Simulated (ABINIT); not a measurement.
TaRu:

```
CELL_PARAMETERS angstrom
1.65412 -2.34161 0.00000
1.65412 2.34161 0.00000
0.00000 0.00000 4.16242
ATOMIC_POSITIONS crystal
Ta 0.50000 0.50000 0.50000
Ru 0.00000 0.00000 0.00000
```

The cell comes from a database or a generator and needn't be the stable form of this composition.

```yaml
Program: ABINIT 10.8.3 (patched build)
Task: single point
Functional: PBE
Potentials_or_basis: JTH PAW PBE v2.0
Cutoff: 517 eV
k_mesh: 10 × 10 × 7
Occupations: fermi-dirac, width 0.05 eV
Spin: no spin polarisation
```

On this cell: pressure -0.7 GPa; largest force under 0.003 eV/Å; band gap on the k mesh none (metal or under the smearing width).

The same run follows on a disturbed copy (atoms moved at random, drawn with an rms of 0.05 Å):

```
Ta Ru
1.0
     1.65412   -2.34161    0.00000
     1.65412    2.34161    0.00000
     0.00000    0.00000    4.16242
Ta Ru
1 1
Direct
  0.50828 0.50940 0.49595
  0.01043 0.97788 0.98616
```

Problem. What changes?

Solution. The energy (extrapolated to zero smearing) moves by +12.5 meV/atom; pressure -0.3 GPa; largest force 0.542 eV/Å; band gap on the k mesh none (metal or under the smearing width).

Forces in eV/Å, atoms in the order of the input:
```
Ta  -0.220 -0.285 -0.405
Ru   0.220  0.285  0.405
```

Stress tensor (GPa, compression positive):
```
 0.65 -0.10  0.24
-0.10 -2.15  0.22
 0.24  0.22  0.68
```

Run times: of two timed runs behind this (PBE single point; inputs of 2 atoms), the shorter took 68 s of wall time and the longer 3.3 min, on one thread of Arm Neoverse V2. Launch command: `abinit run.abi > log 2>&1`. The hosts were shared with other jobs.
